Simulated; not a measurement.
Runs of the program on SnGe3. The structure is tetragonal, space group I4/mmm (No. 139). The conventional cell has a = 4.364 Å, b = 4.364 Å, c = 8.899 Å, α = 90.00°, β = 90.00°, γ = 90.00°. Sn (site symmetry 4/mmm) has 12 Ge at 3.09 to 3.12 Å as nearest neighbours. Around Ge (site symmetry 4/mmm) lie 4 Sn at 3.09 Å and 8 Ge at 3.12 Å. Around Ge (site symmetry -4m2) lie 8 Ge at 3.09 to 3.12 Å and 4 Sn at 3.12 Å. The cell comes from a database or a generator and needn't be the stable form of this composition.

```csv
share of exact exchange,gap on the mesh (eV),pressure (GPa)
0.4,none,(a)
0.5,none,-2.4
0.25,none,-0.7
0.3,none,-1.1
```

Alike in all rows: task single point; level HSE06 form with a typed share of exact exchange; potentials or basis built-in PAW; no spin polarisation; cell as given; k mesh 5 × 5 × 5; cutoff (eV) 420; smearing fermi-dirac 0.05 eV; the mesh is coarse, so values aren't converged.

**Question.** Estimate the missing entries.

**Answer.** (a) -1.8.

Caveats: all runs use coarse meshes; the PAW data sets come from PBE, with cores solved anew for the run's functional, which leaves a small shift of forces and pressure; the thresholds are loose for stress.

A k mesh can miss the band edges, and the runs leave out spin-orbit coupling on Ge, Sn.

A gap of «none» marks a metal or a gap under the smearing width.

Run times: 4 timed runs behind this (inputs of 4 atoms) took 76 s to 1.7 min of wall time each, on 2 threads of Intel Xeon at 2.7 GHz. Launch command: `dft run input.yaml --threads 2 --pin off --max-ram 5632MiB --backend cpu --events-out ev --progress --plain --runs-dir out`. The hosts were shared, and the program was a development build.
